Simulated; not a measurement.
## In₂Co₃S₂: settings compared

The command:

```bash
dft run input.yaml --threads 1 --pin off --max-ram 2560MiB --backend cpu --events-out ev --progress --plain --runs-dir out
```

The input file (plane waves):

```yaml
crystal:
  lattice:
    - [0.0, -3.06798, 4.406675]
    - [2.598662, -1.630771, -4.406675]
    - [2.948663, 1.630771, 4.406675]
  atoms:
    - { symbol: In, position: [0.0, 0.0, 0.0] }
    - { symbol: Co, position: [0.0, 0.5, 0.5] }
    - { symbol: Co, position: [0.5, 0.0, 0.5] }
    - { symbol: Co, position: [0.0, 0.0, 0.5] }
    - { symbol: S, position: [0.721, 0.279, 0.837] }
    - { symbol: S, position: [0.279, 0.721, 0.163] }
    - { symbol: In, position: [0.5, 0.5, 0.5] }
  symmetry: { tolerance: 0.0003 }
kpoints:
  mp_grid: { grid: [4, 4, 4], shift: [0, 0, 0] }
magnetization:
  spin_polarized: false
scf:
  occupations: { method: fermi_dirac, width: 0.02 }
hamiltonian:
  pseudopotentials: { kind: paw }
  xc: r2scan
basis:
  ecutwfc: 500
output:
  forces: true
  stress: true
  eigenvalues: true
  write_density: true
  write_potential: true
  elf: true
  volumetric_format: npy
relax:
  max_steps: 40
  cell: {}
```

Origin of the cell: a database entry, scaled a little.

Output of this run (shortened):

```
Warning: crystal.lattice misses the space group found at crystal.symmetry.tolerance 3.0e-4 in a digit that the deck types, which is why this is a warning: making the lattice exact moves one o […]
Pseudopotentials: kind: paw
Pseudopotential: In, paw, valence charge 13, recommended cutoff 500 eV (meta_gga), In.paw
Pseudopotential: Co, paw, valence charge 17, recommended cutoff 500 eV (meta_gga), Co.paw
Pseudopotential: S, paw, valence charge 6, recommended cutoff 500 eV (meta_gga), S.paw
Functional definition: r2SCAN
  exchange = r2scan_x(k0 = k0, k1 = k1, a1 = a1)
  correlation = r2scan_c
Crystal: 7 atoms, lattice volume = 114.862 Å³
Basis set: ecut = 500 eV, 2867 PW (Γ), exchange–correlation on 160×160×180 points (64 copies of the dense FFT grid, shifted against one another)
Bands: 54, of which v1, the nominal top of the filled ones, is band 45 counted from 1 (44 counted from 0)
[… 12 lines left out …]
Initial density: superposition of atomic densities (neutral atoms: chi_scale 0, normalization atom), corrected by the library's trained network
Functional: x = r2scan, c = r2scan; τ floored in thin density (d = 2e-4 eV/Å³)
SCF iter   1: F=—  HF=-28431.657342 eV  Δρ=1.57e-2  dr2=2.07e-1  dr2_τ=1.56e-1
SCF iter   2: F=—  HF=-28431.856543 eV  Δρ=1.12e-2  dr2=8.05e-2  dr2_τ=1.87e-3  defer=34
SCF iter   3: F=—  HF=-28431.852820 eV  Δρ=8.32e-3  dr2=5.81e-2  dr2_τ=4.88e-4  defer=34
SCF iter   4: F=—  HF=-28431.850500 eV  Δρ=2.15e-3  dr2=2.74e-3  dr2_τ=4.18e-4  defer=34
SCF iter   5: F=—  HF=-28431.851600 eV  Δρ=1.35e-3  dr2=1.19e-3  dr2_τ=4.27e-5  defer=34
SCF iter   6: F=—  HF=-28431.851805 eV  Δρ=3.92e-4  dr2=1.44e-4  dr2_τ=1.60e-6  defer=34
SCF iter   7: F=—  HF=-28431.851805 eV  Δρ=2.32e-4  dr2=5.10e-5  dr2_τ=1.29e-6  defer=34
SCF iter   8: F=—  HF=-28431.851907 eV  Δρ=2.52e-5  dr2=4.24e-7  dr2_τ=2.64e-8  defer=34
SCF iter   9: F=—  HF=-28431.851907 eV  Δρ=1.51e-5  dr2=1.50e-7  dr2_τ=4.87e-9
SCF iter  10: F=-28431.851907 eV  HF=-28431.851907 eV  Δρ=1.46e-6  dr2=1.97e-9  dr2_τ=1.68e-10
relax step   1: F+E_penalty+E_count = -28431.851907 eV  Δ(F+E_penalty+E_count) = +0.000e0 eV  max|allowed force component| = 8.606e-1 eV/Å  Δτ_max = 0.0000 Å  P = -7.215 GPa  Ω = 114.862 Å³ […]
relax step   2: F+E_penalty+E_count = -28431.978188 eV  Δ(F+E_penalty+E_count) = -1.263e-1 eV  max|allowed force component| = 6.980e-1 eV/Å  Δτ_max = 0.0406 Å  P = +0.453 GPa  Ω = 106.480 Å³ […]
relax step   3: F+E_penalty+E_count = -28432.023120 eV  Δ(F+E_penalty+E_count) = -4.493e-2 eV  max|allowed force component| = 2.256e-1 eV/Å  Δτ_max = 0.0765 Å  P = +0.273 GPa  Ω = 108.824 Å³ […]
relax step   4: F+E_penalty+E_count = -28432.027287 eV  Δ(F+E_penalty+E_count) = -4.167e-3 eV  max|allowed force component| = 9.287e-3 eV/Å  Δτ_max = 0.0168 Å  P = -0.097 GPa  Ω = 108.584 Å³ […]
relax step   5: F+E_penalty+E_count = -28432.027346 eV  Δ(F+E_penalty+E_count) = -5.955e-5 eV  max|allowed force component| = 7.703e-4 eV/Å  Δτ_max = 0.0000 Å  P = +0.001 GPa  Ω = 108.506 Å³ […]
relax step   6: F+E_penalty+E_count = -28432.025125 eV  Δ(F+E_penalty+E_count) = +2.222e-3 eV  max|allowed force component| = 5.426e-4 eV/Å  Δτ_max = 0.0000 Å  P = -0.026 GPa  Ω = 108.506 Å³  stress off target by 3.00e-2 GPa […]
SCF 6 converged in 7 iterations: F = -28432.025125 eV  dr2 = 2.61e-11
basis re-selected at this cell: Δ(F+E_penalty+E_count) = +2.222e-3 eV, ΔP = -0.027 GPa vs the last step (what re-selecting the basis moved, of the pressure what is left beyond the Pulay corre […]
SCF converged after 7 iterations
Free energy (F): -28432.025125 eV
Harris-Foulkes:  -28432.025125 eV  (|F-HF|=0.00e0)
Internal energy: -28432.013070 eV  (E = F + TS)
E sigma→0 (E₀):  -28432.019097 eV
Entropy (-TS):   -0.012055 eV (-1.722 meV/atom)
Fermi energy:    13.023963 eV
--- Per-component energies (eV) ---
  E_band       = -976.304871
  E_kinetic    = 2075.161830
  E_local      = -14300.901754  (includes V_loc(G=0)·N_el)
  E_nonlocal   = 2172.599509
  E_hartree    = 6139.108717
  E_xc         = -1061.089609
  E_vxc        = -1096.296988  (∫ρ·V_xc dr)
  E_paw        = -14167.135729  (= ΣΔE_a)
  E_vpaw       = -2172.930609  (= ΣTr[D̂ρ^β])
  E_aug_tail   = 0.000118  (compensation charges beyond the density's cutoff)
  E_vtau       = 67.845150  (kinetic-family band-sum trace: ∫τ·v_τ [+ j·A + Jᵃ·Aᵃ] dr)
  E_ewald      = -9290.582092
  E_core_change = 0.825940  (= ΣΔE_core)
  E_smearing   = -0.012055  (= −TS)
  Σ components = -28432.025125   (vs F -28432.025125, Δ=0.00e0)
--- Forces (eV/Å), atoms counted from 1 ---
  atom   1  In     0.000000     0.000000    -0.000000
  atom   2  Co     0.000000     0.000000    -0.000000
  atom   3  Co     0.000000     0.000000     0.000000
  atom   4  Co     0.000000    -0.000000    -0.000000
  atom   5  S      0.000543     0.000300     0.000209
  atom   6  S     -0.000543    -0.000300    -0.000209
  atom   7  In     0.000000     0.000000     0.000000
  max |Σ_I F_I| component: 0.0 eV/Å
--- Stress (GPa, compression-positive) ---
       -0.020793       0.005092       0.003545
        0.005092      -0.027183       0.001960
        0.003545       0.001960      -0.028634
  P = ⅓ Tr σ = -0.0255 GPa (-0.255 kbar)
--- Relaxed structure (5 steps of the walk, 5 accepted, 1 SCFs on fresh bases) ---
  F+E_penalty+E_count = -28432.025125 eV   max|allowed force component| = 5.426e-4 eV/Å   (the final SCF, on the basis selected at the relaxed cell)
  cell:  # Å, volume = 108.5058 Å³
    - [3.408e-13, -3.012647, 4.327205]
    - [2.551798, -1.601361, -4.327206]
    - [2.886758, 1.596534, 4.323845]
  atoms:
    - { symbol: In, position: [1.054e-19, 2.347e-19, 1.292e-19] }
    - { symbol: Co, position: [9.405e-18, 0.5, 0.5] }
    - { symbol: Co, position: [0.5, 5.551e-17, 0.500000] }
    - { symbol: Co, position: [2.775e-17, 5.551e-17, 0.500000] }
    - { symbol: S, position: [0.722384, 0.277616, 0.832849] }
    - { symbol: S, position: [0.277616, 0.722384, 0.167151] }
    - { symbol: In, position: [0.5, 0.5, 0.5] }
```

The same input was run again with these changes:

1. `scf.occupations.width` 0.02 → 0.005; `scf.mixing.algorithm` default → msr1; `scf.mixing.beta` default → 0.3; `scf.mixing.ndim` default → 2
2. `kpoints.mp_grid.grid` [4, 4, 4] → [3, 3, 3]
3. `basis.ecutwfc` 500 → "550 eV"; `scf.initial_density.chi_scale` default → 0.1
4. `relax.max_displacement` default → 2.0; `scf.max_iter` default → 100

```tsv
run	end	SCF iterations	volume (Å³/atom)	max force component (eV/Å)	gap on mesh (eV)	moment (μB)	ΔE(σ→0) (meV/atom)
base	converged	46	15.50	0.001	–	–	0
1	converged	95	15.50	0.004	–	–	0.50
2	converged	45	15.53	0.000	–	–	-3.29
3	converged	49	15.50	0.001	–	–	-0.62
4	converged	46	15.50	0.000	–	–	0.00
```

Energies are compared only where functional, datasets, charge and starting cell are the same.

Not properties of the system: run 2 (too coarse or loose: `kpoints.mp_grid.grid` = [3, 3, 3]).

Caveats of the base run: no spin polarisation, so a magnetic state may lie lower; the k mesh is coarse if the cell is a metal; the relaxation held the start's symmetry, so the end may be a saddle point.

The base run took 90 s on 1 thread of Arm Neoverse V1, on a shared host, peak memory 0.74 GiB, from the program's own first density.
